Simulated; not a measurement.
# MnIr (R-3m): settings compared, part 2 of 2

### 3 Relaxation of cell and atoms, B3LYP, collinear spin, ferromagnetic start

The input, input:

```
crystal:
  lattice:
    - [1.3245967099, 0.764756267, 4.2398614195]
    - [-1.3245967099, 0.764756267, 4.2398614195]
    - [0.0, -1.5295125341, 4.2398614195]
  atoms:
    - { symbol: Ir, position: [0.0, 0.0, 0.0], spin: 0.6 }
    - { symbol: Mn, position: [0.5, 0.5, 0.5], spin: 4.0 }
hamiltonian:
  xc: b3lyp
  pseudopotentials: { kind: paw }
magnetization:
  spin_polarized: true
kpoints:
  mp_grid: { grid: [6, 6, 6] }
scf:
  occupations: { method: fermi_dirac, width: 0.05 }
output:
  forces: true
  stress: true
  eigenvalues: true
relax:
  f_tol: 0.01
  max_steps: 40
  cell: { stress_tol: 0.05 }
```

Potentials or basis: built-in PAW.

The log of the run:

```text
basis.fft_grid_basis auto: the FFT boxes are laid along the combinations [[1, 0, -1], [0, 1, -1], [0, 0, 1]] of the cell's own vectors, 2.649, 2.649 and 4.507 Å long. The dense box has 18×18×32 points. Along the cell's own vectors, as sized, it would have 32×32×32, 3.16 times as many. Of the 12 symmetry operations that the crystal satisfies within crystal.symmetry.tolerance (time reversal apart; of a slab, those that keep its plane) the dense box along the cell's own vectors carries 12, and the one as laid loses 8 of those. basis.fft_grid_basis: typed keeps the cell's own vectors: state it where this run's energies or levels are differenced outside the engine with another run's, or held beside a run that keeps those vectors.
GPUs: using 1 of 1 available (devices: 1).
Engine: dft, x86_64-unknown-linux-gnu
Pseudopotentials: kind: paw
Pseudopotential: Ir, paw, valence charge 17, recommended cutoff 420 eV (normal), Ir.paw
Pseudopotential: Mn, paw, valence charge 15, recommended cutoff 420 eV (normal), Mn.paw
Functional definition: B3LYP
  parameter a0 = 0.2
  parameter ax = 0.72
  parameter ac = 0.81
  exchange = (1 - a0 - ax)*slater_x + ax*b88_x + a0*exact_x
  correlation = (1 - ac)*vwn_rpa_c + ac*lyp_c
device memory: the entry about to start is reckoned to put 0.9 GiB on a device that reports 44.7 GiB free (of which the cap on the GPU budget leaves the run 18.0 GiB)
GPU FFT provider: cuFFT
GPU libraries: cuBLAS 13.8.2, cuFFT 12.4.0, cuSOLVER 12.3.4
Crystal: 2 atoms, lattice volume = 25.770 Å³
Basis set: ecut = 420 eV, 525 PW (Γ), FFT grids on a1−a3, a2−a3, a3, exchange–correlation on 36×36×64 points (8 copies of the dense FFT grid, shifted against one another)
Bands: 23, of which v1, the nominal top of the filled ones, is band 16 counted from 1 (15 counted from 0)
Symmetry: 12 space group operations
Space group: R-3m (ITA 166), of the structure as read, at distance tolerance 3.0e-5 Å
Magnetic group: BNS 166.97 (UNI 1327), of the structure as read, at distance tolerance 3.0e-5 Å
k-points: 32 of 216
Non-local potential: Ir, projectors of the file, l = 0: 3, l = 1: 2, l = 2: 2, l = 3: 1
Non-local potential: Mn, projectors of the file, l = 0: 3, l = 1: 2, l = 2: 3, l = 3: 1
PAW form: soft (Blöchl's): semilocal exchange-correlation on the pseudo side does not see the compensation charge
PAW frozen core: Ir, regenerated for the run's functional, and the local potential with it (the file was generated under x = pbe(κ = 0.804, μ = 0.2195149727645171), c = pbe(β = 0.06672455060314922))
PAW frozen core: Mn, regenerated for the run's functional, and the local potential with it (the file was generated under x = pbe(κ = 0.804, μ = 0.2195149727645171), c = pbe(β = 0.06672455060314922))
[... 1012 lines left out ...]
Magnetization: 3.9926 μB (17.9963 up, 14.0037 down)
Absolute magnetization: 4.4881 μB (∫|ρ↑−ρ↓|, with the PAW one-centre terms)
Spin contamination: 0.4647 ħ² per cell (⟨S²⟩ above its minimum at these occupations)
Per-site moments (μB) at R_I (Å): [(-0.1636900010637934, 1.1145287311066254), (4.060687527849336, 1.1145287311066254)]
Free energy (F): -15853.117680 eV
Frozen-core exchange: fock
Harris-Foulkes:  -15853.117680 eV  (|F-HF|=7.46e-11)
Internal energy: -15853.116195 eV  (E = F + TS)
E sigma→0 (E₀):  -15853.116937 eV
Entropy (-TS):   -0.001485 eV (-0.742 meV/atom)
Fermi energy:    18.689715 eV
--- Per-component energies (eV) ---
  E_band       = -435.773560
  E_kinetic    = 923.283754
  E_local      = -3110.985896  (includes V_loc(G=0)·N_el)
  E_nonlocal   = 323.997972
  E_hartree    = 1240.493251
  E_xc         = -308.462272
  E_vxc        = -357.714288  (∫ρ·V_xc dr)
  E_exx        = -108.953607  (= α·E_x^exact, valence–valence)
  E_paw        = -10510.123399  (= ΣΔE_a)
  E_vpaw       = -477.434503  (= ΣTr[D̂ρ^β])
  E_aug_tail   = 0.000057  (compensation charges beyond the density's cutoff)
  E_ewald      = -4300.618820
  E_core_change = -1.747235  (= ΣΔE_core)
  E_smearing   = -0.001485  (= −TS)
  E_closure    = 0.000000  (closes the sum)
  Σ components = -15853.117680   (vs F -15853.117680, Δ=0.00e0)
--- Forces (eV/Å), atoms counted from 1 ---
  atom   1  Ir     0.00000000     0.00000000    -0.00000000
  atom   2  Mn     0.00000000    -0.00000000     0.00000000
  max |Σ_I F_I| component: 1.64e-26 eV/Å
--- Stress (GPa, compression-positive) ---
        0.035678       0.000000       0.000000
        0.000000       0.035678       0.000000
        0.000000       0.000000       0.001936
  P = ⅓ Tr σ = 0.0244 GPa (0.244 kbar)
--- Band table (eV; the first three rows and the last of 64) ---
  k-point 0 ↑: bands = ["-76.7266", "-67.3778", "-35.0857", "-35.0479", "-35.0479", "-32.4702", "-32.2950", "-32.2950", "8.7280", "11.7618", "13.8747", "13.8747", "14.3056", "14.3056", "15.0340", "16.4472", "16.4472", "19.3194", "19.3194", "19.5045", "26.6966", "34.1372", "36.0951"]
  k-point 1 ↑: bands = ["-76.7203", "-67.3737", "-35.0814", "-35.0755", "-35.0563", "-32.4643", "-32.4008", "-32.3216", "9.6799", "12.3608", "13.6119", "14.0154", "14.2056", "14.4926", "15.1943", "16.1126", "16.3436", "17.0706", "18.8614", "22.6514", "26.9521", "32.8762", "35.7018"]
  k-point 2 ↑: bands = ["-76.7073", "-67.3654", "-35.1479", "-35.0730", "-35.0555", "-32.6101", "-32.4547", "-32.3735", "11.7692", "12.9337", "13.5962", "13.6163", "14.4951", "14.7060", "14.9897", "15.0022", "17.3216", "17.3293", "19.4886", "24.7353", "27.0818", "29.2108", "32.4952"]
  k-point 31 ↓: bands = ["-76.8254", "-62.1642", "-32.5247", "-32.5247", "-32.4541", "-29.5902", "-29.5060", "-29.5060", "10.4771", "12.8015", "15.2612", "15.4178", "15.4178", "17.5537", "17.5537", "20.5603", "21.2280", "21.2280", "22.4024", "22.4024", "34.2431", "35.5739", "36.0853"]
--- Relaxed structure (7 steps of the walk, 7 accepted, 2 SCFs on fresh bases) ---
  F+E_penalty+E_count = -15853.11767992 eV   max|allowed force component| = 9.020e-27 eV/Å   (the final SCF, on the basis selected at the relaxed cell)
  cell:  # Å, volume = 30.4118 Å³
    - [1.4338052202728286, 0.8278078298732217, 4.270426043913936]
    - [-1.4338052202728286, 0.8278078298732217, 4.270426043913936]
    - [-6.953578594092897e-35, -1.655615659796804, 4.270426043904174]
  atoms:
    - { symbol: Ir, position: [-2.617995825128571e-35, -2.693723667814684e-35, 1.5086122103575658e-35] }
    - { symbol: Mn, position: [0.49999999999999994, 0.49999999999999994, 0.5] }
```

Wall time 6.8 min (1 × NVIDIA H100 80GB HBM3 with 2 threads of AMD EPYC 7R13 (Zen 3), shared host); peak memory 2.6 GiB.

What came out:

- Free energy: -15853.1177 eV
- Relaxed volume: 15.21 Å³/atom
- Relaxed cell: a = 4.580 Å, b = 4.580 Å, c = 4.580 Å, α = 36.49°, β = 36.49°, γ = 36.49°
- Space group after relaxing (to 0.05 Å): R-3m (No. 166)
- Energy gained by relaxing: 289.0 meV/atom
- Ionic steps: 9
- Pressure after relaxing: 0.0 GPa
- Band gap on the k mesh: none (metal or under the smearing width)
- Net moment: 3.99 μB per cell
- Absolute moment: 4.49 μB per cell
- Site moments: Ir -0.16; Mn +4.06 μB

Step by step:
| step | energy change (eV) | largest force (eV/Å) | volume (Å³) |
| --- | --- | --- | --- |
| 1 | 0.0000 | 0.0000 | 25.77 |
| 2 | -0.4993 | 0.0000 | 28.69 |
| 3 | -0.5669 | 0.0000 | 30.10 |
| 4 | -0.5727 | 0.0000 | 30.41 |
| 5 | -0.5728 | 0.0000 | 30.38 |
| 6 | -0.5728 | 0.0000 | 30.37 |
| 7 | -0.5778 | 0.0000 | 30.37 |
| 8 | -0.5779 | 0.0000 | 30.41 |
| 9 | -0.5779 | 0.0000 | 30.41 |

Final structure:
```
CELL_PARAMETERS angstrom
1.43381 0.82781 4.27043
-1.43381 0.82781 4.27043
0.00000 -1.65562 4.27043
ATOMIC_POSITIONS crystal
Ir 0.00000 0.00000 0.00000
Mn 0.50000 0.50000 0.50000
```

Levels at points of the mesh, in eV from the Fermi level:
Spin up:
```
              k point  band 15  band 16  band 17  band 18  band 19  band 20  band 21  band 22
   (0.00, 0.00, 0.00)    -3.66    -2.24    -2.24     0.63     0.63     0.81     8.01    15.45
  (0.00, 0.00, -0.50)    -3.53    -3.13    -1.92     1.40     1.92     4.43     7.89     9.66
 (0.00, -0.50, -0.50)    -2.09    -0.84    -0.40     0.46     2.02     2.43     6.53    10.12
(-0.50, -0.50, -0.50)    -3.56    -3.56    -2.86    -2.86    -0.88    -0.88    14.36    16.35
```
Spin down:
```tsv
k point	band 12	band 13	band 14	band 15	band 16	band 17
(0.00, 0.00, 0.00)	-3.45	-1.78	-1.78	1.26	1.81	3.35
(0.00, 0.00, -0.50)	-2.17	-2.02	-0.61	1.39	1.77	3.02
(0.00, -0.50, -0.50)	-2.59	-0.54	1.36	1.81	2.85	3.57
(-0.50, -0.50, -0.50)	-3.27	-3.27	-1.14	-1.14	1.87	2.54
```

Caveat: the k mesh is coarse (spacing up to 0.46 Å⁻¹), so the values aren't converged, least of all with exact exchange; the magnetic or orbital state may not be the lowest; the volume moved by over 15 %; the plane-wave basis is chosen anew once the cell has moved, so the energies of steps on either side of that aren't comparable; the PAW data sets come from PBE, with cores solved anew for the run's functional, which leaves a small shift of forces and pressure. Spin-orbit coupling is left out, which matters for the levels of Ir.

### 4 Relaxation of cell and atoms, HSE06, collinear spin, ferromagnetic start

input, as its differences from that of step 3:

```diff
@@ -9,3 +9,3 @@
 hamiltonian:
-  xc: b3lyp
+  xc: hse06
   pseudopotentials: { kind: paw }
@@ -21,2 +21,6 @@
   eigenvalues: true
+  write_density: true
+  write_potential: true
+  elf: true
+  volumetric_format: npy
 relax:
```

It took 3.1 min on 1 × NVIDIA H100 80GB HBM3 with 2 threads of AMD EPYC 7R13 (Zen 3), shared host; peak memory 2.6 GiB.

Results (log left out):

```yaml
Free_energy: -15835.3091 eV
Relaxed_volume: 14.96 Å³/atom
Relaxed_cell: a = 4.568 Å, b = 4.568 Å, c = 4.568 Å, α = 36.31°, β = 36.31°, γ = 36.31°
Space_group_after_relaxing_to_0.05_Å: R-3m (No. 166)
Energy_gained_by_relaxing: 212.7 meV/atom
Ionic_steps: 9
Pressure_after_relaxing: 0.0 GPa
Band_gap_on_the_k_mesh: none (metal or under the smearing width)
Net_moment: 5.01 μB per cell
Absolute_moment: 5.06 μB per cell
Site_moments: Ir +0.63; Mn +4.23 μB
```

The path:
```tsv
step	energy change (eV)	largest force (eV/Å)	volume (Å³)
1	0.0000	0.0000	25.77
2	-0.3822	0.0000	28.92
3	-0.4131	0.0000	29.57
4	-0.4178	0.0000	30.10
5	-0.4209	0.0000	29.91
6	-0.4209	0.0000	29.91
7	-0.4255	0.0000	29.91
8	-0.4254	0.0000	29.92
9	-0.4255	0.0000	29.92
```

Final structure:
```yaml
crystal:
  lattice:
    - [1.42347, 0.82184, 4.26193]
    - [-1.42347, 0.82184, 4.26193]
    - [0.00000, -1.64369, 4.26193]
  atoms:
    - { symbol: Ir, position: [0.00000, 0.00000, 0.00000] }
    - { symbol: Mn, position: [0.50000, 0.50000, 0.50000] }
```

Levels at points of the mesh, in eV from the Fermi level:
Spin up:
| k point | band 16 | band 17 | band 18 | band 19 | band 20 | band 21 | band 22 | band 23 |
| --- | --- | --- | --- | --- | --- | --- | --- | --- |
| (0.00, 0.00, 0.00) | -2.71 | -2.71 | -0.28 | -0.28 | 0.19 | 7.59 | 14.88 | 16.74 |
| (0.00, 0.00, -0.50) | -3.51 | -2.07 | 0.86 | 0.89 | 3.84 | 7.37 | 9.21 | 12.67 |
| (0.00, -0.50, -0.50) | -1.26 | -0.61 | -0.20 | 0.96 | 1.81 | 6.12 | 9.77 | 10.97 |
| (-0.50, -0.50, -0.50) | -3.82 | -3.44 | -3.44 | -1.08 | -1.08 | 13.80 | 15.87 | 16.26 |
Spin down:
```csv
k point,band 9,band 10,band 11,band 12,band 13,band 14,band 15,band 16,band 17,band 18
"(0.00, 0.00, 0.00)",-9.91,-5.69,-2.53,-2.53,-1.18,-1.18,0.66,1.89,3.57,3.57
"(0.00, 0.00, -0.50)",-5.93,-5.06,-3.01,-2.15,-1.54,-0.01,1.71,2.37,3.30,5.07
"(0.00, -0.50, -0.50)",-6.26,-5.68,-3.88,-2.10,-0.75,1.88,2.35,2.44,4.04,4.96
"(-0.50, -0.50, -0.50)",-8.27,-6.04,-3.16,-2.31,-2.31,-0.56,-0.56,1.87,2.77,2.77
```

Caveat: the k mesh is coarse (spacing up to 0.46 Å⁻¹), so the values aren't converged, least of all with exact exchange; the magnetic or orbital state may not be the lowest; the volume moved by over 15 %; the plane-wave basis is chosen anew once the cell has moved, so the energies of steps on either side of that aren't comparable; the PAW data sets come from PBE, with cores solved anew for the run's functional, which leaves a small shift of forces and pressure. The run has no spin-orbit coupling, so splittings on Ir are missing.

### 5 Summary

```tsv
task	level	cell	gap on the mesh (eV)	pressure (GPa)	moment (μB)	relaxed volume (Å³/atom)
single point	B3LYP	as given	none	38.1	3.26	-
relaxation of cell and atoms	B3LYP	relaxed	none	0.0	3.99	15.21
relaxation of cell and atoms	HSE06	relaxed	none	0.0	5.01	14.96
```

Alike in all rows: potentials or basis built-in PAW; spin collinear, ferromagnetic start; k mesh 6 × 6 × 6; cutoff (eV) 420; smearing fermi-dirac 0.05 eV; the mesh is coarse, so values aren't converged.

Caveats: all runs use coarse meshes; the magnetic or orbital state may not be the lowest; the PAW data sets come from PBE, with cores solved anew for the run's functional, which leaves a small shift of forces and pressure; the volume moved by over 15 % (some runs); the plane-wave basis is chosen anew once the cell has moved, so the energies of steps on either side of that aren't comparable (some runs); the pressure on the cell as given is tens of GPa (some runs); the thresholds are loose for stress (some runs).

Total energies depend on the potentials used, so only differences within one code and one set of settings carry meaning.
